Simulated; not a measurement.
# Rb2S

```
CELL_PARAMETERS angstrom
0.00000 3.88866 3.88866
3.88866 0.00000 3.88866
3.88866 3.88866 0.00000
ATOMIC_POSITIONS crystal
Rb 0.75000 0.75000 0.75000
Rb 0.25000 0.25000 0.25000
S 0.00000 0.00000 0.00000
```

Atoms are numbered in the order listed.

Structure from Materials Project entry mp-8041 (possibly hypothetical), not relaxed further.

Levels of theory: DFT, LDA, all-electron LAPW, scalar-relativistic; DFT, LDA, PAW with the program's default frozen-core files, scalar-relativistic.

For LAPW: a Γ-centred 6×6×6 k mesh, Fermi–Dirac smearing of 0.03 eV, basis error target 1 meV/atom, no spin polarisation. PAW takes a cutoff of 420 eV at this cell (files made with PBE, cores remade for this functional). The runs share mesh, smearing and spin set-up. Values come from LAPW unless marked.

```json
{
 "Band gap": "1.72 eV, indirect from X (0.5, 0, 0.5) to Γ",
 "Volume per atom": "39.20 Å³"
}
```

Question: Give the computed value. Löwdin charges (with 0.18 e of the cell spilling out of the atomic basis, so their sizes and signs hang on that basis).

Answer: Rb1 0.70, S3 -1.22 e.

Question: Smallest direct gap on the path: what does the calculation give?

Answer: 2.10 eV.

Question: Predict this quantity. Bader charges (from the PAW run).

Answer: Rb1 +0.72, S3 -1.44 e.

Question: Pressure at this cell: what does the calculation give?

Answer: -1.66 GPa.

Time and hardware: of two timed runs behind this (inputs of 3 atoms), the shorter took 12 s of wall time and the longer 15 s, on one thread (processor not recorded). The program was a development build.
